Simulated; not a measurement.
Input of a run:

input.yaml

```yaml
crystal:
  lattice:
    - [0.0, 3.1941487437, 3.1941487437]
    - [3.1941487437, 0.0, 3.1941487437]
    - [3.1941487437, 3.1941487437, 0.0]
  atoms:
    - { symbol: Bi, position: [0.5, 0.5, 0.5] }
    - { symbol: Gd, position: [0.0, 0.0, 0.0], spin: 0.21 }
hamiltonian:
  xc: pbe
  pseudopotentials: { kind: paw }
magnetization:
  spin_polarized: true
kpoints:
  mp_grid: { grid: [7, 7, 7] }
scf:
  occupations: { method: fermi_dirac, width: 0.05 }
output:
  forces: true
  stress: true
  eigenvalues: true
```

Potentials or basis: built-in PAW.

Launch:

```bash
$ dft run input.yaml --threads 2 --pin off --max-ram 5632MiB --backend cpu --events-out ev --progress --plain --runs-dir out
```

Question: Estimate the band gap on the k mesh.

Answer: None (metal or under the smearing width).

Question: Predict the pressure.

Answer: 0.4 GPa.

Question: What does it give for the site moments?

Answer: Bi -0.05; Gd +6.95 μB.

Question: Estimate the net moment.

Answer: 6.99 μB per cell.

Caveat: spin-orbit coupling is left out, which moves the levels of the heavy elements; without U or exact exchange the f levels are misplaced, which can shift volumes. The state reached can hang on the start; a lower one may exist.

Cost: the PBE single point behind this (2 atoms in its input) needed 2.3 s of wall time on 2 threads of Intel Xeon 6975P-C (Granite Rapids), with a peak memory of 0.46 GiB. The host was shared with other jobs. The program was a development build.
